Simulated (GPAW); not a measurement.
# TlF in GPAW: convergence with k mesh

TlF:

```
Tl F
1.0
     0.00000    2.74750    3.04000
     2.59000    0.00000    3.04000
     2.59000    2.74750    0.00000
Tl F
1 1
Direct
  0.00000 0.00000 0.00000
  0.50000 0.50000 0.50000
```

| Quantity | Value |
| --- | --- |
| Program | GPAW 26.7.0 |
| Task | convergence study |
| Functional | LDA |
| Potentials or basis | the program's PAW data sets (release 1.2.1) made for this functional |
| Cutoff | 800 eV |
| Basis | pw |
| k mesh | 2 × 2 × 2 |
| Occupations | fermi-dirac, width 0.05 eV |
| Spin | no spin polarisation |

These are the settings of the first run; the series varies k mesh, with any setting tied to it.

Hardware: 1 thread of Arm Neoverse V1, on a shared host.

Question: The values tried are 2 × 2 × 2, 3 × 3 × 3, 4 × 4 × 4, 5 × 5 × 5, 6 × 6 × 6, 8 × 8 × 8, 9 × 9 × 9, 11 × 11 × 11, loosest first. From which on does the pressure stay within 0.1 GPa of the tightest run that finished?

Answer: From 5 × 5 × 5 on.

```tsv
k mesh	energy less the tightest run, at zero smearing (meV/atom)	pressure (GPa)	gap on the mesh (eV)	SCF cycles	CPU time (s)	peak memory (GiB)
2 × 2 × 2	153.26	0.41	1.652	9	5.7	0.15
3 × 3 × 3	-15.53	-3.14	4.061	10	8.5	0.15
4 × 4 × 4	3.83	-2.71	1.719	9	16	0.16
5 × 5 × 5	-0.58	-2.84	2.750	10	24	0.17
6 × 6 × 6	0.16	-2.82	1.727	10	40	0.19
8 × 8 × 8	0.01	-2.82	1.727	10	82	0.25
9 × 9 × 9	0.00	-2.82	2.071	10	110	0.28
11 × 11 × 11	0.00	-2.82	1.961	10	180	0.39
```

Against the tightest run, the energy stays within 1 meV/atom from 5 × 5 × 5 on. Not settled before the last step: the gap on the mesh (to 0.01 eV). Meshes of other sizes hit other points, so gaps and Fermi surfaces needn't settle smoothly. The tightest run that finished is the yardstick and may itself not be fully converged.

Caveat, for the tightest run too: spin-orbit coupling is left out, which as a rule narrows the gap of such compounds by several tenths of an eV; an odd mesh through Γ misses points on the zone boundary, where band edges often lie.
